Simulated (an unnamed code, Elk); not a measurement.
Pd: Kohn–Sham core eigenvalues

```
Pd
1.0
     0.00000    1.94490    1.94490
     1.94490    0.00000    1.94490
     1.94490    1.94490    0.00000
Pd
1
Direct
  0.00000 0.00000 0.00000
```

The geometry is COD entry 9008478, unchecked; take it as a test cell.

Spin polarisation is left out, and whether a magnetic state lies lower isn't shown here.

Level of theory: Elk 11.2.3 with local patches, DFT, PBE, all-electron APW+lo, Dirac cores, scalar-relativistic bands.

The runs use a Γ-centred 14×14×14 k mesh, Fermi–Dirac smearing of 0.0816 eV, R·Kmax = 8 on the mean sphere radius, lmax = 10, no spin polarisation; the unnamed code's LAPW agrees with Elk's plain run of this crystal in finding no gap (where the two part, Elk's levels and gaps are left out).

Levels are Kohn–Sham eigenvalues in eV below the Fermi level. Cores are solved by the Dirac equation on point nuclei, without Breit or QED terms; the bands are scalar-relativistic. These are initial-state values: measured binding energies are usually larger (except deep s levels of the heaviest atoms), while splittings and shifts carry over better.

(1) List the core levels of Pd.

(2) What are the spin–orbit splittings of the core shells of Pd?

Shifts from these values (positive: deeper below the Fermi level) under changes of the run:

```
               change  Pd 1s (eV)  Pd 3d5/2 (eV)
volume scaled by 0.98       +0.04          +0.05
volume scaled by 1.04       -0.08          -0.09
    functional revPBE           ?          -0.04
volume scaled by 0.96       +0.08          +0.10
    functional PBEsol           ?          +0.06
volume scaled by 1.02       -0.04          -0.05
volume scaled by 0.94       +0.12          +0.15
volume scaled by 1.01       -0.02          -0.02
volume scaled by 0.99       +0.02          +0.02
volume scaled by 1.06       -0.11          -0.14
```

(3) Give the missing entry: row "functional revPBE", column "Pd 1s (eV)".

(4) Fill in "Pd 1s (eV)" for the row "functional PBEsol".

## Answers

(1) 1s 24152.1, 2s 3524.8, 2p1/2 3269.3, 2p3/2 3109.9, 3s 634.75, 3p1/2 533.94, 3p3/2 506.15, 3d3/2 327.73, 3d5/2 322.18.

(2) 2p 159.4 eV, 3p 27.8 eV, 3d 5.6 eV.

(3) +1.03.

(4) -13.73.

Wall times: unnamed code, 23 s, on one thread of Arm Neoverse N1 or Arm Neoverse V2 (where recorded). Some hosts were shared, so the times are rough. The unnamed code was a development build.
